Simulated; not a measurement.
Density of states of LiPb (Pm-3m, a = 3.515 Å, b = 3.515 Å, c = 3.515 Å, α = 90.00°, β = 90.00°, γ = 90.00°), in states per eV and primitive cell, averaged over bins of 0.3 eV. All numbers below come from DFT PBEsol, scalar-relativistic, plane waves, PAW.

Plane waves to 420 eV, a k mesh through Γ of 12×12×12 on the computed 2-atom cell and Gaussian smearing (0.10 eV); no spin polarisation.

The cell is relaxed at this level. The states (both spins) are summed by tetrahedra on a 18×18×18 mesh at the self-consistent density. Energies are bin centres; the table starts no lower than −8 eV and ends at 6 eV, or lower where the solved bands end.

It is a metal at this level.

```tsv
E − E_F (eV)	total	Pb 6p	Pb 6s	Li 2s
-7.90	0.60	0.09	0.50	0.01
-7.60	0.55	0.07	0.47	0.00
-7.30	0.43	0.05	0.38	0.00
-7.00	0.26	0.03	0.23	0.00
-6.70	0.17	0.02	0.15	0.00
-6.40	0.11	0.01	0.10	0.00
-6.10	0.07	0.00	0.07	0.00
-5.80	0.02	0.00	0.02	0.00
-5.50	0.00	0.00	0.00	0.00
-5.20	0.00	0.00	0.00	0.00
-4.90	0.00	0.00	0.00	0.00
-4.60	0.00	0.00	0.00	0.00
-4.30	0.00	0.00	0.00	0.00
-4.00	0.09	0.07	0.00	0.01
-3.70	0.33	0.27	0.01	0.05
-3.40	0.50	0.41	0.01	0.05
-3.10	0.67	0.57	0.02	0.06
-2.80	0.95	0.84	0.03	0.05
-2.50	0.97	0.86	0.04	0.04
-2.20	0.94	0.83	0.05	0.04
-1.90	0.89	0.78	0.05	0.03
-1.60	0.88	0.76	0.06	0.03
-1.30	0.85	0.73	0.07	0.03
-1.00	0.84	0.70	0.08	0.03
-0.70	0.81	0.67	0.08	0.03
-0.40	0.70	0.57	0.08	0.03
-0.10	0.69	0.55	0.08	0.02
0.20	0.67	0.54	0.07	0.02
0.50	0.65	0.52	0.07	0.02
0.80	0.64	0.51	0.06	0.02
1.10	0.62	0.50	0.05	0.02
1.40	0.64	0.52	0.05	0.02
1.70	0.63	0.51	0.04	0.02
2.00	0.66	0.53	0.04	0.02
2.30	0.83	0.58	0.03	0.12
2.60	1.16	0.57	0.03	0.27
2.90	1.13	0.53	0.02	0.23
3.20	1.06	0.48	0.01	0.20
3.50	1.04	0.47	0.01	0.18
3.80	0.96	0.42	0.01	0.15
4.10	0.94	0.40	0.01	0.14
4.40	0.87	0.35	0.00	0.14
4.70	0.79	0.29	0.00	0.14
5.00	0.88	0.29	0.00	0.15
5.30	0.82	0.22	0.00	0.15
5.60	0.78	0.16	0.00	0.15
```

The columns after the total are the Löwdin projections on the occupied valence shells of the potentials. The rest of the total lies in shells that are empty in the free atom, which aren't projected, and between the atoms.

Spin-orbit coupling is left out, which matters for the bands of heavy elements.

Cost: 3 timed runs behind this took 1.5 to 19 s of wall time each, on 1 to 4 threads of Arm Neoverse V1 (where recorded). Of these: PBEsol single point, 19 s on one thread. Launch command of the longest: `dft run input.yaml --threads 1 --pin off --max-ram 2560MiB --backend cpu --events-out ev --progress --plain --runs-dir out`. Some hosts were shared, so the times are rough. The program was a development build.
